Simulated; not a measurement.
SiO2 with boron replacing Si: Gradients around a point defect

Defect: boron replacing Si, cell charge -1, 36 atoms; a supercell of SiO2 (quartz type, P3_221) built from a measured structure from the Crystallography Open Database (COD), with all atoms left at the host's positions.

```cif
data_structure
_symmetry_space_group_name_H-M 'P 1'
_symmetry_Int_Tables_number 1
_cell_length_a 10.0877
_cell_length_b 10.0877
_cell_length_c 7.3090
_cell_angle_alpha 113.373
_cell_angle_beta 113.373
_cell_angle_gamma 115.158
_cell_volume 452.84
loop_
_atom_site_label
_atom_site_type_symbol
_atom_site_fract_x
_atom_site_fract_y
_atom_site_fract_z
_atom_site_occupancy
B1 B 0.33333 0.56820 0.23486 1
Si2 Si 0.83333 0.06820 0.23486 1
Si3 Si 0.83333 0.56820 0.73486 1
Si4 Si 0.33333 0.06820 0.73486 1
Si5 Si 0.40153 0.16667 0.23486 1
Si6 Si 0.90153 0.66667 0.23486 1
Si7 Si 0.90153 0.16667 0.73486 1
Si8 Si 0.40153 0.66667 0.73486 1
Si9 Si 0.26514 0.26514 0.53027 1
Si10 Si 0.76514 0.76514 0.53027 1
Si11 Si 0.76514 0.26514 0.03027 1
Si12 Si 0.26514 0.76514 0.03027 1
O13 O 0.52658 0.59956 0.34056 1
O14 O 0.02658 0.09956 0.34056 1
O15 O 0.02658 0.59956 0.84056 1
O16 O 0.52658 0.09956 0.84056 1
O17 O 0.29910 0.59233 0.43919 1
O18 O 0.79910 0.09233 0.43919 1
O19 O 0.79910 0.59233 0.93919 1
O20 O 0.29910 0.09233 0.93919 1
O21 O 0.35269 0.48648 0.72025 1
O22 O 0.85269 0.98648 0.72025 1
O23 O 0.85269 0.48648 0.22025 1
O24 O 0.35269 0.98648 0.22025 1
O25 O 0.31398 0.24100 0.34056 1
O26 O 0.81398 0.74100 0.34056 1
O27 O 0.81398 0.24100 0.84056 1
O28 O 0.31398 0.74100 0.84056 1
O29 O 0.64009 0.34686 0.43919 1
O30 O 0.14009 0.84686 0.43919 1
O31 O 0.14009 0.34686 0.93919 1
O32 O 0.64009 0.84686 0.93919 1
O33 O 0.86756 0.73377 0.72025 1
O34 O 0.36756 0.23377 0.72025 1
O35 O 0.36756 0.73377 0.22025 1
O36 O 0.86756 0.23377 0.22025 1
```

Sites (sets of like atoms) are named by element and the number of their first atom in this list.

The defect sits at fractional position (0.3333, 0.5682, 0.2349).

The numbers come from a DFT calculation (PBE, plane waves and PAW, scalar-relativistic, 420 eV cutoff, Γ-centred 3×3×4 k-points, Fermi–Dirac smearing 0.01 eV, cell charge -1).

Conventions: |V_zz| ≥ |V_yy| ≥ |V_xx|, η = (V_xx − V_yy)/V_zz, C_Q = eQV_zz/h.

Moments used: Q(11B) = 40.59 mb; Q(17O) = -25.58 mb. A dash for C_Q marks nuclei without such a moment.

The last gradient column comes from a run on the pure host: its own cell of 9 atoms at the same lattice, PBE, 6×6×5 k-points, atoms as given. Small differences can come from the two k-meshes. The host run has forces up to 0.4 eV/Å, so its positions are off equilibrium and its gradients hang on them. Its pressure is 7 GPa.

(1) What gradients do the nuclei at and around the defect feel?

Answers

(1) The run is not spin-polarised.

```
site  atoms alike  distance (Å)  V_zz (10²¹ V/m²)     η  C_Q (MHz)  V_zz (η) in the pure host
   B            1          0.00              0.19  0.74      0.191             Si 0.78 (0.63)
 O13            1          1.61             12.24  0.21      -7.57                9.15 (0.20)
 O31            1          1.61             12.19  0.23      -7.54                9.15 (0.20)
 O35            1          1.61             12.13  0.19      -7.50                9.15 (0.20)
 O17            1          1.61             12.08  0.20      -7.47                9.15 (0.20)
Si10            1          3.06              1.01  0.74          –                0.78 (0.63)
Si12            1          3.06             -1.27  0.92          –                0.78 (0.63)
 Si7            1          3.06             -0.95  0.82          –                0.78 (0.63)
 Si8            1          3.06             -1.32  0.70          –                0.78 (0.63)
 O22            1          3.52              9.03  0.28      -5.59                9.15 (0.20)
 O27            1          3.52              9.25  0.27      -5.72                9.15 (0.20)
 O15            1          3.53              8.94  0.21      -5.53                9.15 (0.20)
 Si4            1          4.92              0.79  0.62          –                0.78 (0.63)
 O19            1          5.11              9.15  0.18      -5.66                9.15 (0.20)
```

The nearest sites are listed, then the nearest (where missing) and the farthest of each element: 14 of 36 sites, with |V_zz| up to 9.42 on the others.

Against the pure host, among the host's own atoms, the gradient tensor moves most on O13 at 1.61 Å, by 3.49 along its most changed direction (V_zz from 9.15 to 12.24); on O19, the farthest listed (5.11 Å), it moves by 0.14. On Si12, Si7 and Si8 the largest value lies along another axis than in the host, so the two V_zz can't be compared directly.

The impurity has 4 O at 1.61 Å.

The defect repeats with the cell of 36 atoms, so it feels its images. Si4 and O19 lie about as near to a second image as to the first, so V_zz and η there (zeros too) aren't those beside a lone defect. The shape of the repeated cell lowers the symmetry of the defect's site from 2 to 1, so η and the spread among like neighbours partly reflect the cell. A uniform background compensates the cell's charge. The neighbours have not yet relaxed around the defect (largest force 2.9 eV/Å), and relaxing can change the values around it severalfold. Where η is near 1 the sign of V_zz means little.

The run took 3.7 min of wall time (3.7 min of CPU time) and 1.2 GiB at its peak, on 1 thread of Arm Neoverse V2 (aarch64; 8 cores open to the job, memory cap 3.0 GiB, no GPU), a shared host with a load of 0.6 a core.
